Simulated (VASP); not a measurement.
Wanted: the native input for a VASP 6.6.1 run.

```
Task                   : single point
Functional             : PBE
Potentials or basis    : VASP PAW PBE potentials, release 64 (Ru_pv)
Cutoff                 : 520 eV
k mesh                 : 22 × 22 × 22
Occupations            : gaussian, width 0.15 eV
Spin                   : no spin polarisation
Dipole correction      : no
Further INCAR settings : ALGO = Fast; EDIFF = 1e-06; NBANDS = 13
```

The structure of Ru lies in POSCAR:

```
Ru
1.0
    0.0000000000      1.9011587262      1.7599026329
    1.9011587262      0.0000000000      1.7599026329
    1.9011587262      1.9011587262      0.0000000000
Ru
1
Direct
    0.0000000000      0.0000000000      0.0000000000
```

This isn't the form of Ru at room conditions, which is hcp.

The cell isn't the ideal one: volume 12.722 Å^3 an atom, c/a of the conventional cell 0.9257.

The input as run:

INCAR

```
ALGO = Fast
EDIFF = 1E-6
ENCUT = 520
GGA = PE
ISIF = 2
ISMEAR = 0
LASPH = T
LCHARG = F
LREAL = F
LWAVE = F
NBANDS = 13
NELM = 100
PREC = Accurate
SIGMA = 0.15
```

KPOINTS

```
k-points
0
Gamma
  22 22 22
```

Potentials or basis: VASP PAW PBE potentials, release 64 (Ru_pv).

Command:

```bash
$ cat potpaw_PBE.64/Ru_pv/POTCAR > POTCAR
$ mpirun -np 1 vasp_std > vasp.out
```

It gave:

- Pressure: 32.4 GPa
- Band gap on the k mesh: none (metal or under the smearing width)

Caveat: the pressure on the cell as given is tens of GPa.

Wall time 98 s on 1 thread of Intel(R) Xeon(R) Platinum 8259CL CPU @ 2.50GHz (Skylake/Cascade Lake) (shared host), peak memory 0.23 GiB.
